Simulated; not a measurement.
**Electron masses and the choice of a transistor channel**

Plane-wave DFT, r2SCAN, scalar-relativistic PAW potentials, cutoff 500 eV, no spin-orbit coupling; no spin polarisation. Relaxed crystals whose conduction band edge is a single valley at Γ; masses by central differences along the Cartesian axes of the standard setting.

```tsv
crystal	gap (eV)	gap kind	m_x	m_y	m_z (mₑ)
SnO₂ (P4_2/mnm)	1.77	direct	0.228	0.228	0.193
ZnSe (F-43m)	1.87	direct	0.124	0.124	0.124
GaAs (F-43m)	0.96	direct	0.052	0.052	0.052
TiO₂ (P4_2/mnm)	2.22	direct	1.18	1.18	0.585
GaN (P6_3mc)	2.35	direct	0.189	0.189	0.17
Rb₂S (P6_3/mmc)	2.65	direct	0.296	0.296	0.309
```

Question: Take a film 7 nm thick, normal along z, current along x, at 300 K. Work out the injection velocity, the density-of-states capacitance and the confinement shift.

Answer: For a non-degenerate gas v_T = √(2k_BT/πm_x) = 5.38×10⁶ cm/s ÷ √(m_x/mₑ); one valley with both spins has C_Q = e²√(m_x m_y)/πħ² = 66.9 μF/cm² × √(m_x m_y)/mₑ; hard walls lift the first subband by ħ²π²/(2m_z t²) = 376 meV nm² ÷ (t² m_z/mₑ).
```csv
crystal,v_T (10⁷ cm/s),C_Q (μF/cm²),shift (meV)
SnO₂ (P4_2/mnm),1.13,15.3,40
ZnSe (F-43m),1.53,8.3,62
GaAs (F-43m),2.36,3.5,148
TiO₂ (P4_2/mnm),0.50,78.9,13
GaN (P6_3mc),1.24,12.6,45
Rb₂S (P6_3/mmc),0.99,19.8,25
```

Question: With a gate oxide of 1 nm equivalent thickness (3.45 μF/cm²), which gives the most current per gate overdrive in the ballistic limit?

Answer: The gate capacitance is the series value C_G = 1/(1/C_ox + 1/C_Q), and the current goes as C_G v_T: GaAs (F-43m) 1.00, ZnSe (F-43m) 0.91, GaN (P6_3mc) 0.82, SnO₂ (P4_2/mnm) 0.78, Rb₂S (P6_3/mmc) 0.71, TiO₂ (P4_2/mnm) 0.40 (relative). For an isotropic mass C_G v_T peaks where C_Q = C_ox, at about 0.05 mₑ. This measure doesn't part those within 10 % of the top value: GaAs (F-43m), ZnSe (F-43m). C_Q is the degenerate value and v_T the non-degenerate one; at high drain bias only forward-going states fill, which halves C_Q, while degeneracy raises the velocity, so values within about 10 % of each other aren't ranked. Scattering and the charge centroid are left out, and so are side valleys, which confinement lifts less and can make the lowest. Compounds of alkali metals are ruled out in practice, since their ions drift in the gate field. In oxides whose conduction band is of d states, electrons tend to self-trap as polarons, and the band mass says little. Where the shift is under 25 meV (TiO₂ (P4_2/mnm), Rb₂S (P6_3/mmc)) higher subbands (the second lies three shifts above the first) fill in part at 300 K, so C_Q is larger than given. Semilocal functionals give gaps too small and so, as a rule, masses too light.

Cost: about 8.8 core-minutes for the runs cited, on Arm Neoverse V1, Intel Xeon Platinum 8488C (Sapphire Rapids), Intel Xeon 6975P-C (Granite Rapids) and other processors (shared hosts).